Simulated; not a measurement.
CuPd (Skaergaardite): relaxation of cell and atoms with BLYP

Crystal: CuPd (Skaergaardite).

```
CELL_PARAMETERS angstrom
2.98800 0.00000 0.00000
0.00000 2.98800 0.00000
0.00000 0.00000 2.98800
ATOMIC_POSITIONS crystal
Pd 0.50000 0.50000 0.50000
Cu 0.00000 0.00000 0.00000
```

```yaml
Program: an electronic-structure code
Task: relaxation of cell and atoms
Functional: BLYP
Potentials_or_basis: built-in PAW
Cutoff: "420 eV (not typed: the program's choice for these potentials)"
k_mesh: 9 × 9 × 9
Occupations: fermi-dirac, width 0.05 eV
Spin: no spin polarisation
```

```json
{
 "Relaxed volume": "14.58 Å³/atom",
 "Relaxed cell": "a = 3.078 Å, b = 3.078 Å, c = 3.078 Å, α = 90.00°, β = 90.00°, γ = 90.00°",
 "Space group after relaxing (to 0.05 Å)": "Pm-3m (No. 221)",
 "Energy gained by relaxing": "49.6 meV/atom",
 "Ionic steps": "5",
 "Pressure after relaxing": "0.0 GPa",
 "Band gap on the k mesh": "none (metal or under the smearing width)"
}
```

Step by step:
| step | energy change (eV) | largest force (eV/Å) | volume (Å³) |
| --- | --- | --- | --- |
| 1 | 0.0000 | 0.0000 | 26.68 |
| 2 | -0.0974 | 0.0000 | 28.92 |
| 3 | -0.0981 | 0.0000 | 29.12 |
| 4 | -0.0981 | 0.0000 | 29.16 |
| 5 | -0.0992 | 0.0000 | 29.16 |

Final structure:
```
Pd Cu
1.0
     3.07793    0.00000    0.00000
     0.00000    3.07793    0.00000
     0.00000    0.00000    3.07793
Pd Cu
1 1
Direct
  0.50000 0.50000 0.50000
  0.00000 0.00000 0.00000
```

Levels at points of the mesh, in eV from the Fermi level:
| k point | band 16 | band 17 | band 18 | band 19 | band 20 | band 21 | band 22 | band 23 |
| --- | --- | --- | --- | --- | --- | --- | --- | --- |
| (0.00, 0.00, 0.00) | -1.02 | -0.16 | -0.16 | -0.16 | 8.63 | 8.63 | 8.63 | 15.08 |

It took 4.4 s on 2 threads of Intel(R) Xeon(R) Platinum 8259CL CPU @ 2.50GHz (Skylake/Cascade Lake) (shared host), peak memory 0.4 GiB.

Caveat: the plane-wave basis is chosen anew once the cell has moved, so the energies of steps on either side of that aren't comparable; the PAW data sets come from PBE, with cores solved anew for the run's functional, which leaves a small shift of forces and pressure. Zero-point motion and thermal expansion aren't in these numbers.
